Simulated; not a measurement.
Crystal: BiClO.

```
Bi Cl O
1.0
     3.88551    0.00000    0.00000
     0.00000    3.88551    0.00000
     0.00000    0.00000    7.34890
Bi Cl O
2 2 2
Direct
  0.00000 0.50000 0.67096
  0.50000 0.00000 0.32904
  0.50000 0.00000 0.85280
  0.00000 0.50000 0.14720
  0.50000 0.50000 0.50000
  0.00000 0.00000 0.50000
```

Base run:

* Program: an electronic-structure code
* Functional: PBE0
* Potentials or basis: built-in PAW
* Cutoff: 420 eV
* Density cutoff: 1680 eV
* k mesh: 6 × 6 × 4
* Occupations: fermi-dirac, width 0.05 eV
* Spin: no spin polarisation

Its results: band gap on the k mesh 4.34 eV, indirect (least direct gap 4.82 eV); largest force 0.249 eV/Å.

Q: The run is repeated on the same cell with these changes: functional from PBE0 to HSE06. What comes out?

A: Band gap on the k mesh 3.65 eV, indirect (least direct gap 4.13 eV); largest force 0.250 eV/Å.

Caveats: spin-orbit coupling is left out, which as a rule narrows the gap of such compounds by several tenths of an eV; the PAW data sets come from PBE, with cores solved anew for the run's functional, which leaves a small shift of forces and pressure.

A k mesh can miss the band edges.

Not every run made on this cell is shown here.

Wall time of the runs with 6 atoms in the input: HSE06 band structure, 2.4 min; PBE0 band structure, 3 min. They ran on one NVIDIA H100 GPU, with 2 threads of AMD EPYC 7R13 (Zen 3). This isn't a like-for-like benchmark. The hosts were shared with other jobs. The program was a development build.
